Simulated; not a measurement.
# TiNi (Pm-3m): a series of runs

One crystal, TiNi, is run at these levels: PBE+U; tasks: single point.

Everything below comes from runs of the program. Logs are shortened: lines on timing, memory, paths and dates and some standing lists are left out, and cuts for length are marked.

**1. The crystal as given**

It takes space group Pm-3m (No. 221, cubic). Conventional cell: a = 2.988 Å, b = 2.988 Å, c = 2.988 Å, α = 90.00°, β = 90.00°, γ = 90.00°. Ni (site symmetry m-3m) is surrounded by 8 Ti at 2.59 Å. Around Ti (site symmetry m-3m) lie 8 Ni at 2.59 Å.

The cell comes from a database or a generator and needn't be the stable form of this composition.

**2. Single point, PBE+U, collinear spin, random start**

File input.yaml:

```yaml
crystal:
  lattice:
    - [2.98806613, 0.0, 0.0]
    - [0.0, 2.98806613, 0.0]
    - [0.0, 0.0, 2.98806613]
  atoms:
    - { symbol: Ni, position: [0.0, 0.0, 0.0], spin: 0.65 }
    - { symbol: Ti, position: [0.5, 0.5, 0.5] }
hamiltonian:
  xc: pbe
  pseudopotentials: { kind: paw }
  hubbard:
    sites:
      - { species: Ni, l: d, u_eff: 4.0 }
      - { species: Ti, l: d, u_eff: 6.0 }
magnetization:
  spin_polarized: true
kpoints:
  mp_grid: { grid: [7, 7, 7] }
scf:
  occupations: { method: fermi_dirac, width: 0.05 }
output:
  forces: true
  stress: true
  eigenvalues: true
```

Potentials or basis: built-in PAW.

Command:

```console
> dft run input.yaml --threads 2 --pin off --max-ram 5632MiB --backend cpu --events-out ev --progress --plain --runs-dir out
```

Standard output:

```text
Warning: RAYON_NUM_THREADS=2 ignored (pool sized by the plan → 2); use --threads N
Ni: projections on atomic orbitals take those of the free atom [Ne] 3s2 3p6 3d8 4s2, of charge +0.00 (hamiltonian.pseudopotentials.projection_atoms); the dataset's partial waves leave at most 1.6e-6 of an orbital's norm unspanned inside its sphere
Ti: projections on atomic orbitals take those of the free atom [Ne] 3s2 3p6 3d2 4s2, of charge +0.00 (hamiltonian.pseudopotentials.projection_atoms); the dataset's partial waves leave at most 4.1e-7 of an orbital's norm unspanned inside its sphere
Engine: dft, aarch64-unknown-linux-gnu
Pseudopotentials: kind: paw
Pseudopotential: Ni, paw, valence charge 18, recommended cutoff 420 eV (normal), Ni.paw
Pseudopotential: Ti, paw, valence charge 12, recommended cutoff 420 eV (normal), Ti.paw
Functional definition: PBE
  parameter kappa = 0.804
  parameter beta = 0.06672455060314922
  exchange = pbe_x(kappa = kappa, mu = beta*pi^2/3)
  correlation = pbe_c(beta = beta)
Crystal: 2 atoms, lattice volume = 26.679 Å³
Basis set: ecut = 420 eV, 485 PW (Γ), exchange–correlation on 40×40×40 points (8 copies of the dense FFT grid, shifted against one another)
Bands: 20, of which v1, the nominal top of the filled ones, is band 15 counted from 1 (14 counted from 0)
Symmetry: 48 space group operations
Space group: Pm-3m (ITA 221), of the structure as read, at distance tolerance 3.0e-5 Å
Magnetic group: BNS 221.92 (UNI 1594), of the structure as read, at distance tolerance 3.0e-5 Å
k-points: 20 of 343
Non-local potential: Ni, projectors of the file, l = 0: 3, l = 1: 2, l = 2: 3, l = 3: 1
Non-local potential: Ti, projectors of the file, l = 0: 3, l = 1: 2, l = 2: 3, l = 3: 1
PAW form: soft (Blöchl's): semilocal exchange-correlation on the pseudo side does not see the compensation charge
PAW one-centre angular grid: Ni, 590 points (default); XC on 64 Gauss nodes
PAW one-centre angular grid: Ti, 590 points (default); XC on 64 Gauss nodes
Initial density: superposition of atomic densities (chi_scale 0.1, normalization cell)
Starting moments: Σ|m| = 0.65 μB on 1 of 2 sites
Initial wavefunctions: pseudopotential atomic-orbital guess
Functional: x = pbe(κ = 0.804, μ = 0.2195149727645171), c = pbe(β = 0.06672455060314922)
SCF iter   1: F=—  HF=-8335.290581 eV  |F-HF|=—  |Δ(HF+E_count)|=         —  Δρ=1.70e-1 (↑9.32e-2 ↓1.70e-1)  dr2=2.03e1  dr2_m=5.28e-1  M=0.124 μB ∫|m|=0.124 μB  β_m=0.30  ethr=3.10e-3  ⟨swp⟩=3.5  Hψ=2996  notcnv=0
preconditioner: auto → none  [metal: Δε(μ)=0.070 eV  Ē_g=7.984 eV  σ=0.050 eV  W_gap=0.33  n_scr=6 (ndim 8)  ℏωp=26.9 eV  f_vac=0.000  D(μ)=1.17/eV (n_scr^D=6)  sad-step TF]
SCF iter   2: F=—  HF=-8332.751100 eV  |F-HF|=—  |Δ(HF+E_count)|=    2.54e0  Δρ=5.37e-2 (↑5.37e-2 ↓4.61e-2)  dr2=2.88e0  dr2_m=1.61e-1  M=0.180 μB ∫|m|=0.200 μB  β_m=0.30  ethr=3.10e-3  ⟨swp⟩=3.0  Hψ=2074  notcnv=0
SCF iter   3: F=—  HF=-8331.959787 eV  |F-HF|=—  |Δ(HF+E_count)|=   7.91e-1  Δρ=2.52e-2 (↑2.52e-2 ↓2.41e-2)  dr2=1.35e-1  dr2_m=1.06e-1  M=0.129 μB ∫|m|=0.179 μB  β_m=0.30  ethr=3.10e-3  ⟨swp⟩=3.4  Hψ=1886  notcnv=0
SCF iter   4: F=—  HF=-8332.016428 eV  |F-HF|=—  |Δ(HF+E_count)|=   5.66e-2  Δρ=2.24e-2 (↑2.24e-2 ↓1.61e-2)  dr2=4.61e-2  dr2_m=6.62e-2  M=0.110 μB ∫|m|=0.165 μB  β_m=0.30  ethr=4.50e-4  ⟨swp⟩=2.7  Hψ=1320  notcnv=0
SCF iter   5: F=—  HF=-8332.091305 eV  |F-HF|=—  |Δ(HF+E_count)|=   7.49e-2  Δρ=1.91e-2 (↑1.05e-2 ↓1.91e-2)  dr2=5.24e-2  dr2_m=4.67e-2  M=0.112 μB ∫|m|=0.141 μB  β_m=0.30  ethr=1.54e-4  ⟨swp⟩=2.9  Hψ=1647  notcnv=0
SCF iter   6: F=—  HF=-8332.187417 eV  |F-HF|=—  |Δ(HF+E_count)|=   9.61e-2  Δρ=3.23e-2 (↑3.23e-2 ↓1.59e-2)  dr2=6.24e-1  dr2_m=2.29e-2  M=0.111 μB ∫|m|=0.145 μB  β_m=0.30  ethr=1.54e-4  ⟨swp⟩=2.8  Hψ=1536  notcnv=0
SCF iter   7: F=—  HF=-8332.196073 eV  |F-HF|=—  |Δ(HF+E_count)|=   8.66e-3  Δρ=2.55e-2 (↑7.41e-3 ↓2.55e-2)  dr2=2.34e-1  dr2_m=2.70e-2  M=0.069 μB ∫|m|=0.094 μB  β_m=0.30  ethr=1.54e-4  ⟨swp⟩=2.9  Hψ=1751  notcnv=0
SCF iter   8: F=—  HF=-8332.194267 eV  |F-HF|=—  |Δ(HF+E_count)|=   1.81e-3  Δρ=1.01e-2 (↑6.82e-3 ↓1.01e-2)  dr2=5.35e-3  dr2_m=1.58e-2  M=0.068 μB ∫|m|=0.088 μB  β_m=0.30  ethr=1.54e-4  ⟨swp⟩=2.1  Hψ=1275  notcnv=0
Mixer restart at iter 8: flushing history
spin-set hold released at iteration 8 (site moments contracting): the magnetisation degrees of freedom join the quasi-Newton model from the next iteration; the mixer history was flushed
SCF iter   9: F=—  HF=-8332.220686 eV  |F-HF|=—  |Δ(HF+E_count)|=   2.64e-2  Δρ=8.30e-3 (↑8.30e-3 ↓5.18e-3)  dr2=5.74e-3  dr2_m=1.04e-2  M=0.067 μB ∫|m|=0.082 μB  β_m=0.65  ethr=1.78e-5  ⟨swp⟩=2.0  Hψ=1235  notcnv=0
SCF iter  10: F=—  HF=-8332.273992 eV  |F-HF|=—  |Δ(HF+E_count)|=   5.33e-2  Δρ=2.01e-2 (↑1.09e-2 ↓2.01e-2)  dr2=2.06e-1  dr2_m=5.49e-3  M=0.060 μB ∫|m|=0.067 μB  β_m=0.16  ethr=1.78e-5  ⟨swp⟩=2.3  Hψ=1629  notcnv=0  recentre
SCF iter  11: F=—  HF=-8332.245942 eV  |F-HF|=—  |Δ(HF+E_count)|=   2.80e-2  Δρ=6.92e-3 (↑6.92e-3 ↓3.25e-3)  dr2=2.61e-3  dr2_m=6.10e-3  M=0.073 μB ∫|m|=0.081 μB  β_m=0.39  ethr=1.78e-5  ⟨swp⟩=2.1  Hψ=1857  notcnv=0
SCF iter  12: F=—  HF=-8332.274273 eV  |F-HF|=—  |Δ(HF+E_count)|=   2.83e-2  Δρ=4.60e-3 (↑4.60e-3 ↓2.47e-3)  dr2=4.91e-3  dr2_m=2.04e-3  M=0.119 μB ∫|m|=0.121 μB  β_m=0.55  ethr=8.69e-6  ⟨swp⟩=2.0  Hψ=1527  notcnv=0
SCF iter  13: F=—  HF=-8332.278081 eV  |F-HF|=—  |Δ(HF+E_count)|=   3.81e-3  Δρ=3.89e-3 (↑3.89e-3 ↓3.62e-3)  dr2=3.93e-5  dr2_m=3.42e-3  M=0.170 μB ∫|m|=0.173 μB  β_m=0.78  ethr=8.69e-6  ⟨swp⟩=1.4  Hψ=956  notcnv=0
SCF iter  14: F=—  HF=-8332.279583 eV  |F-HF|=—  |Δ(HF+E_count)|=   1.50e-3  Δρ=4.44e-3 (↑4.44e-3 ↓3.68e-3)  dr2=3.09e-4  dr2_m=4.00e-3  M=0.186 μB ∫|m|=0.190 μB  β_m=0.78  ethr=1.31e-7  ⟨swp⟩=2.2  Hψ=1210  notcnv=0
SCF iter  15: F=—  HF=-8332.272132 eV  |F-HF|=—  |Δ(HF+E_count)|=   7.45e-3  Δρ=1.78e-3 (↑1.78e-3 ↓1.69e-3)  dr2=9.77e-5  dr2_m=6.74e-4  M=0.036 μB ∫|m|=0.038 μB  β_m=0.89  ethr=1.31e-7  ⟨swp⟩=3.0  Hψ=1522  notcnv=0
SCF iter  16: F=—  HF=-8332.273604 eV  |F-HF|=—  |Δ(HF+E_count)|=   1.47e-3  Δρ=2.23e-3 (↑2.14e-3 ↓2.23e-3)  dr2=1.02e-3  dr2_m=8.84e-4  M=0.080 μB ∫|m|=0.082 μB  β_m=0.94  ethr=1.31e-7  ⟨swp⟩=2.5  Hψ=1437  notcnv=0  recentre
SCF iter  17: F=—  HF=-8332.272592 eV  |F-HF|=—  |Δ(HF+E_count)|=   1.01e-3  Δρ=7.89e-4 (↑7.32e-4 ↓7.89e-4)  dr2=1.98e-5  dr2_m=1.36e-4  M=-0.022 μB ∫|m|=0.026 μB  β_m=0.97  ethr=1.31e-7  ⟨swp⟩=2.5  Hψ=1479  notcnv=0
[... 97 lines left out ...]
SCF iter   5: F=—  HF=-8333.314870 eV  |F-HF|=—  |Δ(HF+E_count)|=   9.38e-4  Δρ=3.18e-4 (↑2.41e-4 ↓3.18e-4)  dr2=5.32e-5  dr2_m=2.55e-6  M=1.998 μB ∫|m|=2.017 μB  ethr=2.23e-6  ⟨swp⟩=1.0  Hψ=12353  notcnv=0
SCF iter   6: F=—  HF=-8333.314873 eV  |F-HF|=—  |Δ(HF+E_count)|=   3.51e-6  Δρ=1.32e-4 (↑8.27e-5 ↓1.32e-4)  dr2=9.29e-6  dr2_m=2.16e-7  M=1.998 μB ∫|m|=2.017 μB  ethr=2.34e-7  ⟨swp⟩=1.0  Hψ=8978  notcnv=0
SCF iter   7: F=—  HF=-8333.314875 eV  |F-HF|=—  |Δ(HF+E_count)|=   2.13e-6  Δρ=6.32e-5 (↑4.82e-5 ↓6.32e-5)  dr2=2.12e-6  dr2_m=2.69e-8  M=1.998 μB ∫|m|=2.017 μB  ethr=3.91e-8  ⟨swp⟩=1.0  Hψ=10180  notcnv=0
SCF iter   8: F=-8333.314875 eV  HF=-8333.314875 eV  |F-HF|=9.35e-9  |Δ(HF+E_count)|=   1.78e-7  Δρ=5.14e-6 (↑5.14e-6 ↓2.85e-6)  dr2=1.21e-8  dr2_m=9.27e-10  M=1.998 μB ∫|m|=2.017 μB  ethr=3.33e-10  ⟨swp⟩=1.8  Hψ=9383  notcnv=0
SCF iter   9: F=-8333.314875 eV  HF=-8333.314875 eV  |F-HF|=9.56e-9  |Δ(HF+E_count)|=  1.13e-10  Δρ=5.20e-6 (↑5.20e-6 ↓2.85e-6)  dr2=1.23e-8  dr2_m=9.54e-10  M=1.998 μB ∫|m|=2.017 μB  ethr=4.02e-11  ⟨swp⟩=1.2  Hψ=11910  notcnv=0
SCF 7 converged in 9 iterations: F = -8333.314875 eV  dr2 = 1.23e-8
iter 1 solved again at ethr=4.13e-11 eV; its pass at ethr=3.10e-3 eV (dr2=1.24e-8 eV) is discarded
SCF iter   1: F=—  HF=-8333.314875 eV  |F-HF|=—  |Δ(HF+E_count)|=         —  Δρ=5.21e-6 (↑5.21e-6 ↓2.85e-6)  dr2=1.24e-8  dr2_m=9.54e-10  M=1.998 μB ∫|m|=2.017 μB  β_m=0.30  ethr=4.13e-11  ⟨swp⟩=1.0  Hψ=15973  notcnv=0
preconditioner: auto → none  [metal: Δε(μ)=0.033 eV  Ē_g=6.552 eV  σ=0.050 eV  W_gap=0.16  n_scr=6 (ndim 8)  ℏωp=26.9 eV  f_vac=0.000  D(μ)=0.23/eV (n_scr^D=0)]
SCF iter   2: F=-8333.314875 eV  HF=-8333.314875 eV  |F-HF|=2.18e-8  |Δ(HF+E_count)|=   2.46e-9  Δρ=7.67e-6 (↑4.88e-6 ↓7.67e-6)  dr2=2.86e-8  dr2_m=1.11e-9  M=1.998 μB ∫|m|=2.017 μB  ethr=4.12e-11  ⟨swp⟩=3.7  Hψ=11633  notcnv=0
SCF 8 converged in 2 iterations: F = -8333.314875 eV  dr2 = 2.86e-8
iter 1 solved again at ethr=9.53e-11 eV; its pass at ethr=3.33e-6 eV (dr2=2.86e-8 eV) is discarded
SCF iter   1: F=—  HF=-8333.314875 eV  |F-HF|=—  |Δ(HF+E_count)|=         —  Δρ=7.67e-6 (↑4.88e-6 ↓7.67e-6)  dr2=2.86e-8  dr2_m=1.11e-9  M=1.998 μB ∫|m|=2.017 μB  ethr=9.53e-11  ⟨swp⟩=1.0  Hψ=35575  notcnv=0
SCF iter   2: F=—  HF=-8333.313999 eV  |F-HF|=—  |Δ(HF+E_count)|=   8.76e-4  Δρ=5.06e-4 (↑4.91e-4 ↓5.06e-4)  dr2=1.98e-4  dr2_m=7.16e-6  M=1.998 μB ∫|m|=2.017 μB  ethr=3.33e-6  ⟨swp⟩=3.2  Hψ=46991  notcnv=0
SCF iter   3: F=—  HF=-8333.314871 eV  |F-HF|=—  |Δ(HF+E_count)|=   8.72e-4  Δρ=1.01e-4 (↑9.39e-5 ↓1.01e-4)  dr2=5.60e-6  dr2_m=2.12e-7  M=1.998 μB ∫|m|=2.017 μB  ethr=1.02e-6  ⟨swp⟩=3.0  Hψ=27497  notcnv=0
SCF iter   4: F=-8333.314875 eV  HF=-8333.314875 eV  |F-HF|=1.45e-8  |Δ(HF+E_count)|=   3.39e-6  Δρ=6.53e-6 (↑6.53e-6 ↓2.40e-6)  dr2=9.41e-9  dr2_m=2.62e-9  M=1.998 μB ∫|m|=2.017 μB  ethr=3.33e-10  ⟨swp⟩=2.1  Hψ=18039  notcnv=0
SCF 9 converged in 4 iterations: F = -8333.314875 eV  dr2 = 9.41e-9
an SCF along what the orbitals of the run's state read of its open shells (or to have them read: on a GPU, or by another smearing), with 46 of the crystal's symmetry operations given up (172 k-points in place of 20), reached no lower state that the run goes on to. This is no proof of a minimum
SCF converged after 2 iterations
Stability not told: the lowest value that the SCF's own minimisation read on its close, 5.9e-2 (residual 9.2e-4), is positive but too near zero to vouch for directions that it does not look along: no lower mode is shown, and none is ruled out
Magnetization: 1.9982 μB (15.9991 up, 14.0009 down)
Absolute magnetization: 2.0156 μB (∫|ρ↑−ρ↓|, with the PAW one-centre terms)
Spin contamination: 0.0686 ħ² per cell (⟨S²⟩ above its minimum at these occupations)
Per-site moments (μB) at R_I (Å): [(0.35752919648636156, 1.0674432354167402), (1.3540524011782789, 1.0674432354167402)]
Free energy (F): -8333.314875 eV
Harris-Foulkes:  -8333.314875 eV  (|F-HF|=2.18e-8)
Internal energy: -8333.312844 eV  (E = F + TS)
E sigma→0 (E₀):  -8333.313859 eV
Entropy (-TS):   -0.002032 eV (-1.016 meV/atom)
Fermi energy:    16.752376 eV
--- Per-component energies (eV) ---
  E_band       = -431.050543
  E_kinetic    = 564.723653
  E_local      = -4619.657086  (includes V_loc(G=0)·N_el)
  E_nonlocal   = 656.617235
  E_hartree    = 1966.397134
  E_xc         = -183.180739
  E_vxc        = -232.412386  (∫ρ·V_xc dr)
  E_hubbard    = 4.473573  (on-site DFT+U / exact-exchange correction)
  E_vhub       = -17.452951  (the Hubbard potential's part of the band-sum identity)
  E_paw        = -2688.438349  (= ΣΔE_a)
  E_vpaw       = -715.677024  (= ΣTr[D̂ρ^β])
  E_aug_tail   = 0.000617  (compensation charges beyond the density's cutoff)
  E_ewald      = -4034.248881
  E_smearing   = -0.002032  (= −TS)
  E_closure    = 0.000000  (closes the sum)
  Σ components = -8333.314875   (vs F -8333.314875, Δ=0.00e0)
--- Forces (eV/Å), atoms counted from 1 ---
  atom   1  Ni     0.00000000     0.00000000     0.00000000
  atom   2  Ti     0.00000000     0.00000000     0.00000000
  max |Σ_I F_I| component: 0.00e0 eV/Å
--- Stress (GPa, compression-positive) ---
       29.792917       0.362708      -0.362708
        0.362601      29.099241       0.236637
       -0.362601       0.236637      29.099241
  P = ⅓ Tr σ = 29.3305 GPa (293.305 kbar)
--- Band table (eV; the first three rows and the last of 200) ---
  k-point 0 ↑: bands = ["-85.3196", "-45.7699", "-45.7687", "-45.7582", "-41.0145", "-17.1903", "-17.1670", "-17.1143", "8.5343", "11.0163", "11.1719", "14.2100", "14.2216", "14.3531", "15.2349", "15.3209", "20.4321", "20.6608", "20.6775", "25.1321"]
  k-point 1 ↑: bands = ["-85.3194", "-45.7725", "-45.7687", "-45.7581", "-41.0083", "-17.2325", "-17.1754", "-17.1167", "8.9287", "11.2014", "11.3497", "14.1890", "14.2414", "14.2968", "15.1015", "15.2516", "19.9899", "20.2135", "20.5801", "23.4745"]
  k-point 2 ↑: bands = ["-85.3192", "-45.7804", "-45.7674", "-45.7573", "-40.9974", "-17.3592", "-17.1690", "-17.1113", "9.9761", "11.6294", "11.8560", "14.1081", "14.1686", "14.2062", "14.6642", "15.2670", "19.1024", "19.2557", "20.4173", "21.2085"]
  k-point 99 ↓: bands = ["-84.8829", "-45.3783", "-45.3503", "-45.3410", "-39.6218", "-16.1173", "-15.8992", "-15.7977", "12.5075", "13.6042", "14.0743", "14.2218", "14.4288", "15.0305", "17.0601", "19.5681", "20.0085", "20.7005", "21.5222", "23.0754"]
Occupation matrices written to <dir>
```

It took 1.9 min on 2 threads of Arm Neoverse V2, shared host; peak memory 0.83 GiB.

The run converged, but a check on its numbers failed (symmetry, net force, bounds or a known fault of this set-up), so they aren't taken as properties of the crystal.

Caveat: the magnetic or orbital state may not be the lowest; the result breaks the symmetry of the cell; the pressure on the cell as given is tens of GPa; the U is typed as a test and isn't derived for this compound.

**3. Single point, PBE+U, non-collinear spin, random start**

Edit input.yaml of step 2 so:

```diff
@@ -6,3 +6,3 @@
   atoms:
-    - { symbol: Ni, position: [0.0, 0.0, 0.0], spin: 0.65 }
+    - { symbol: Ni, position: [0.0, 0.0, 0.0], spin: 0.65, spin_axis: [-0.565, 0.204, 0.249] }
     - { symbol: Ti, position: [0.5, 0.5, 0.5] }
@@ -16,3 +16,4 @@
 magnetization:
-  spin_polarized: true
+  noncollinear: true
+  spin_orbit: false
 kpoints:
```

Potentials or basis: built-in PAW.

Command:

```console
> dft run input.yaml --threads 2 --pin off --max-ram 5632MiB --backend cpu --events-out ev --progress --plain --runs-dir out
```

Run time: 2.1 min. Hardware: 2 threads of Arm Neoverse V2, shared host; peak memory 1 GiB.

The run converged. Its results:

| Item | Value |
| --- | --- |
| Free energy | -8333.3149 eV |
| Pressure | 29.3 GPa |
| Band gap on the k mesh | none (metal or under the smearing width) |
| Net moment | 2.00 μB per cell |
| Absolute moment | 2.02 μB per cell |

Stress tensor (GPa, compression positive):
```
29.79  0.36 -0.36
 0.36 29.10  0.24
-0.36  0.24 29.10
```

Levels at points of the mesh, in eV from the Fermi level:
| k point | band 28 | band 29 | band 30 | band 31 | band 32 | band 33 |
| --- | --- | --- | --- | --- | --- | --- |
| (0.00, 0.00, 0.00) | -2.15 | -1.52 | -1.43 | 3.11 | 3.14 | 3.68 |

Moments on the atoms (μB; x, y, z):
```
Ni  -0.36  0.13  0.16
Ti  -1.13  0.41  0.50
```

Caveat: the magnetic or orbital state may not be the lowest; the pressure on the cell as given is tens of GPa; the U is typed as a test and isn't derived for this compound. The state reached can hang on the start; a lower one may exist.

**4. Single point, PBE+U, non-collinear spin, antiferromagnetic start**

Edit input.yaml of step 3 so:

```diff
@@ -6,4 +6,4 @@
   atoms:
-    - { symbol: Ni, position: [0.0, 0.0, 0.0], spin: 0.65, spin_axis: [-0.565, 0.204, 0.249] }
-    - { symbol: Ti, position: [0.5, 0.5, 0.5] }
+    - { symbol: Ni, position: [0.0, 0.0, 0.0], spin: 1.0, spin_axis: [1.0, 0.0, 0.0] }
+    - { symbol: Ti, position: [0.5, 0.5, 0.5], spin: 1.0, spin_axis: [-1.0, 0.0, 0.0] }
 hamiltonian:
@@ -26 +26,5 @@
   eigenvalues: true
+  write_density: true
+  write_potential: true
+  elf: true
+  volumetric_format: npy
```

Command:

```console
> dft run input.yaml --threads 2 --pin off --max-ram 5632MiB --backend cpu --events-out ev --progress --plain --runs-dir out
```

Run time: 2.8 min. Hardware: 2 threads of Arm Neoverse V2, shared host; peak memory 0.99 GiB.

Results (log left out):

| Item | Value |
| --- | --- |
| Free energy | -8333.3106 eV |
| Pressure | 29.6 GPa |
| Band gap on the k mesh | none (metal or under the smearing width) |
| Net moment | 2.00 μB per cell |
| Absolute moment | 2.01 μB per cell |

Stress tensor (GPa, compression positive):
```
29.56 -1.15 -1.15
-1.15 29.56  1.15
-1.15  1.15 29.57
```

Levels at points of the mesh, in eV from the Fermi level:
| k point | band 26 | band 27 | band 28 | band 29 | band 30 | band 31 | band 32 | band 33 | band 34 | band 35 |
| --- | --- | --- | --- | --- | --- | --- | --- | --- | --- | --- |
| (0.00, 0.00, 0.00) | -2.20 | -2.17 | -2.17 | -1.41 | -1.41 | 3.05 | 3.05 | 3.63 | 3.63 | 3.85 |

Moments on the atoms (μB; x, y, z):
```
Ni  -0.40  0.00  0.00
Ti  -1.31  0.00  0.00
```

Caveat: the magnetic or orbital state may not be the lowest; the pressure on the cell as given is tens of GPa; the U is typed as a test and isn't derived for this compound; the starting moments weren't kept.
